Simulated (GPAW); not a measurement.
Write an ASE script for GPAW 26.7.0 that does the following.

```
Task                : single point
Functional          : PBE
Potentials or basis : GPAW PAW data sets (gpaw-data 1.2.1)
Cutoff              : 800 eV
Basis               : pw
k mesh              : 7 × 7 × 7
Occupations         : gaussian, width 0.02 eV
Spin                : no spin polarisation
Maxiter             : 150
```

The system is HfPbO3.

```
Pb Hf O
1.0
     4.15548    0.00000    0.00000
     0.00000    4.15548    0.00000
     0.00000    0.00000    4.15548
Pb Hf O
1 1 3
Cartesian
  0.0000 0.0000 0.0000
  2.0777 2.0777 2.0777
  2.0777 2.0777 0.0000
  2.0777 0.0000 2.0777
  0.0000 2.0777 2.0777
```

The cell comes from a database or a generator and needn't be the stable form of this composition.

One way to write it, as run:

run.py

```python
from ase import Atoms
from ase.dft.bandgap import bandgap
from ase.io import write
from ase.units import Bohr, GPa
from gpaw import GPAW, PW
from gpaw.elf import elf_from_dft_calculation

atoms = Atoms(['Pb', 'Hf', 'O', 'O', 'O'],
              cell=[[4.155481, 0.0, 0.0],
                    [0.0, 4.155481, 0.0],
                    [0.0, 0.0, 4.155481]],
              scaled_positions=[[0.0, 0.0, 0.0],
                                [0.5, 0.5, 0.5],
                                [0.5, 0.5, 0.0],
                                [0.5, 0.0, 0.5],
                                [0.0, 0.5, 0.5]],
              pbc=True)

calc = GPAW(mode=PW(800),
            xc='PBE',
            kpts={'size': (7, 7, 7), 'gamma': True},
            occupations={'name': 'methfessel-paxton', 'order': 0, 'width': 0.02},
            nbands=38,
            convergence={'density': 1e-05, 'energy': 1e-05},
            maxiter=150,
            txt='gpaw.txt')
atoms.calc = calc
energy = atoms.get_potential_energy()
forces = atoms.get_forces()
stress = atoms.get_stress()
calc.write('gs.gpw')
write('result.traj', atoms)
print(f'Energy: {energy:.6f} eV')
print('Forces (eV/A):')
print(forces.round(4))
print('Stress (GPa):', (stress / GPa).round(3))
print('Fermi level:', round(calc.get_fermi_level(), 4), 'eV')
print(f'Gap: {bandgap(calc)[0]:.4f} eV, direct: {bandgap(calc, direct=True)[0]:.4f} eV')

# fields on the real-space grid
write('density.cube', atoms, data=calc.get_pseudo_density() * Bohr**3)
write('potential.cube', atoms, data=calc.get_electrostatic_potential())
write('elf.cube', atoms, data=elf_from_dft_calculation(calc).data)
```

Potentials or basis: GPAW PAW data sets (gpaw-data 1.2.1), pw.

The run is started by

```console
$ OMP_NUM_THREADS=1 python run.py
```

It gave:

* Pressure: 1.6 GPa
* Band gap on the k mesh: 2.69 eV, indirect (least direct gap 2.80 eV)

Caveat: spin-orbit coupling is left out, which as a rule narrows the gap of such compounds by several tenths of an eV; an odd mesh through Γ misses points on the zone boundary, where band edges often lie.

Run time: 60 s on 1 thread of Arm Neoverse V1, on a shared host, peak memory 0.23 GiB.
